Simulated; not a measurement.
**Ge on a Ti site + Ti on a Ge site in LuTiGe**

All numbers are calculated (PBEsol, no spin polarisation, no spin-orbit coupling; PAW set soft_2, 420 eV, k-mesh 3×3×3), not measured.

The relaxed host crystal (no gap at this level of theory):

```xyz
6
Lattice="3.9527 0.0000 0.0000 0.0000 3.9527 0.0000 0.0000 0.0000 7.4083" Properties=species:S:1:pos:R:3 pbc="T T T"
Ge    1.9764    0.0000    1.8708
Ge    0.0000    1.9764    5.5375
Lu    0.0000    1.9764    2.5454
Lu    1.9764    0.0000    4.8629
Ti    1.9764    1.9764    0.0000
Ti    0.0000    0.0000    0.0000
```

Supercell of 24 atoms, rows of the matrix [[2,0,0],[0,2,0],[-1,-1,1]] times the cell vectors; Ge on a Ti site at (0.500, 0.500, 0.000); Ti on a Ge site at (0.500, 0.000, 0.253) in fractions of the cell above. Atoms are relaxed at the host's cell, from a start shaken by 0.03 Å near the defect.

Question: How does the lattice relax around the defect?

Answer: Distances from the Ge atom (Å), by shell of the perfect crystal:

```csv
shell,perfect crystal,"relaxed, charge 0"
1 Ge,2.72,2.91
1 Ti,2.72,2.70
2 Ge,2.72,2.83
4 Ti,2.80,2.67
```

| charge | gap of the cell on the mesh (eV) |
| --- | --- |
| 0 | 0.00 |

Formation energy of the neutral defect: 2.98 eV; no atoms are exchanged with the outside, so it hangs on no chemical potential.

Caveats: small supercell, so energies and levels can be off by tenths of an eV; one random start near the defect, so other minima are possible.

Wall time of the runs, where recorded: PBEsol single point (24 atoms), 4.5 s; PBEsol cell relaxation (6 atoms), 16 s; PBEsol relaxation (24 atoms), 1.9 min. They ran on 8 threads of Intel Xeon 6975P-C (Granite Rapids). Launch command: `dft run input.yaml --threads 8 --pin off --max-ram 14336MiB --backend cpu --events-out ev --progress --plain --runs-dir out`. This isn't a like-for-like benchmark. The machines were shared, so the times are rough. The program was a development build.
